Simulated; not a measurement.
ZrAl₃ (I4/mmm), generalised stacking fault

All numbers below come from DFT PBE, scalar-relativistic, plane waves, PAW. The runs took a 420 eV cutoff, a Γ-centred 10×10×3 mesh and Gaussian smearing (0.15 eV). No spin polarisation. Energies are free energies at this smearing, counted from the undisturbed cell; pressure is positive in compression.

Zero of the scan (relaxed at this level):

```
Zr Al
1.0
    -4.01724    0.00000    0.00000
     0.00000   -4.01724    0.00000
     0.00000    0.00000   17.31509
Zr Al
4 12
Direct
  0.00000 0.00000 0.67808
  0.50000 0.50000 0.17808
  0.00000 0.00000 0.44062
  0.50000 0.50000 0.94062
  0.00000 0.50000 0.55935
  0.50000 0.00000 0.05935
  0.50000 0.00000 0.55935
  0.00000 0.50000 0.05935
  0.50000 0.00000 0.30935
  0.00000 0.50000 0.80935
  0.00000 0.50000 0.30935
  0.50000 0.00000 0.80935
  0.50000 0.50000 0.43404
  0.00000 0.00000 0.93404
  0.50000 0.50000 0.68466
  0.00000 0.00000 0.18466
```

The cut lies on the cell's a–b face, a (0 0 1) plane (indices in the standard cell, whose axes needn't be the Cartesian ones shown) of area 16.14 Å², between layers 2.06 Å apart. Vector c is tilted by f times 1·a − 1·b (length 5.681 Å) with the atoms' Cartesian places fixed: one unrelaxed fault a cell. The cell is metallic on the mesh throughout.

| f | γ (mJ/m²) |
| --- | --- |
| 0.0000 | 0 |
| 0.0833 | 459 |
| 0.1667 | 1458 |
| 0.2500 | 2074 |
| 0.3333 | 1809 |
| 0.4167 | 923 |
| 0.5000 | 483 |

Problem. Predict the shear traction, the slope of γ along the slip (GPa) at each point.

Solution.
| f | shear traction, the slope of γ along the slip (GPa) |
| --- | --- |
| 0.0000 | 0.0 |
| 0.0833 | 18.1 |
| 0.1667 | 20.2 |
| 0.2500 | 4.4 |
| 0.3333 | -15.7 |
| 0.4167 | -17.1 |
| 0.5000 | 0.0 |

Cost: 7 runs of about 11 core-minutes in all, on Arm Neoverse V2 (shared hosts).